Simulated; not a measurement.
Spin–orbit splittings in ThSb

```yaml
crystal:
  lattice:
    - [0.00000, 3.15900, 3.15900]
    - [3.15900, 0.00000, 3.15900]
    - [3.15900, 3.15900, 0.00000]
  atoms:
    - { symbol: Th, position: [0.00000, 0.00000, 0.00000] }
    - { symbol: Sb, position: [0.50000, 0.50000, 0.50000] }
```

Atoms are numbered in the order listed.

The cell is COD entry 9008745, as deposited and not checked against the literature; nothing was relaxed.

Levels of theory: DFT, PBE, all-electron LAPW, scalar-relativistic; DFT, PBE, all-electron LAPW, Dirac equation with spin-orbit coupling.

Numerical set-up: a Γ-centred 10×10×10 k mesh, Fermi–Dirac smearing of 0.05 eV, basis error target 0.5 meV/atom, no spin polarisation.

Levels between -8 and 0 eV, each run counted from its own valence-band top where it has a gap, else its Fermi level. Scalar levels are listed once for both spins; with the coupling every spinor state is counted. Levels near the edges of the range can cross them.

(1) At Γ (0.000, 0.000, 0.000) the scalar-relativistic levels are -1.20 (×3), -0.02 (×3). What are they with spin–orbit coupling?

(2) At W (0.500, 0.250, 0.750) the scalar-relativistic levels are -3.32, -2.46 (×2). What are they with spin–orbit coupling?

(3) At U (0.625, 0.250, 0.625) the scalar-relativistic levels are -3.28, -2.47, -2.26, -0.44. What are they with spin–orbit coupling?

Answers

(1) -1.64 (×2), -1.00 (×4), -0.15 (×4).

(2) -3.36 (×2), -2.72 (×2), -2.29 (×2).

(3) -3.37 (×2), -2.52 (×2), -2.24 (×2), -0.43 (×2).

Time and hardware: of two timed runs behind this (inputs of 2 atoms), the shorter took 26 s of wall time and the longer 2.2 min, on one thread (processor not recorded). The program was a development build.
